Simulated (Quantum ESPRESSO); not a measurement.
## TaP under changes of volume

One of the cells (15.756 Å³/atom); the others are scaled copies at fixed shape and fractional positions:

```
Ta P
1.0
    -1.66250    1.66250    5.70070
     1.66250   -1.66250    5.70070
     1.66250    1.66250   -5.70070
Ta P
2 2
Direct
  0.74958 0.74958 0.00000
  0.49958 0.99958 0.50000
  0.16642 0.16642 0.00000
  0.91642 0.41642 0.50000
```

The cell is a database's computed one.

| Item | Value |
| --- | --- |
| Program | Quantum ESPRESSO 7.5 |
| Functional | PBEsol |
| Potentials or basis | GBRV 1.5 PBEsol |
| Cutoff | 762 eV |
| Density cutoff | 6095 eV |
| k mesh | 11 × 11 × 11 |
| Occupations | fermi-dirac, width 0.05 eV |
| Spin | no spin polarisation |

| volume (Å³/atom) | energy over the lowest point (meV/atom) | pressure (GPa) |
| --- | --- | --- |
| 14.811 | ? | ? |
| 15.126 | 4.91 | 4.9 |
| 15.441 | 0.00 | 0.1 |
| 15.756 | 4.02 | -4.2 |
| 16.071 | 16.06 | -8.0 |
| 16.386 | 35.31 | -11.5 |
| 16.702 | 61.02 | -14.6 |

What does the run at 14.811 Å³/atom give?

Energy over the lowest point 19.76 meV/atom; pressure 10.2 GPa.

Worked out: A Birch-Murnaghan fit of order 3 (a polynomial in V^(-2/3)) to the other rows has its minimum at 15.45 Å³/atom with B0 = V·E''(V) = 222 GPa and B' = 4.5 at fixed shape and positions, which overstates the stiffness. It gives 19.85 meV/atom at 14.811 Å³/atom, against the run's 19.76, and -dE/dV = 10.3 GPa, against 10.2.

Energies are extrapolated to zero smearing.

Time and hardware: 7 timed runs behind this (PBEsol single point; inputs of 4 atoms) took 4 to 4.6 min of wall time each (median 4.1 min), on 2 MPI ranks of Arm Neoverse V1. Launch command: `OMP_NUM_THREADS=1 mpirun -n 2 pw.x -nk 2 -in pw.in > pw.out`. The hosts were shared with other jobs, which can slow a run.
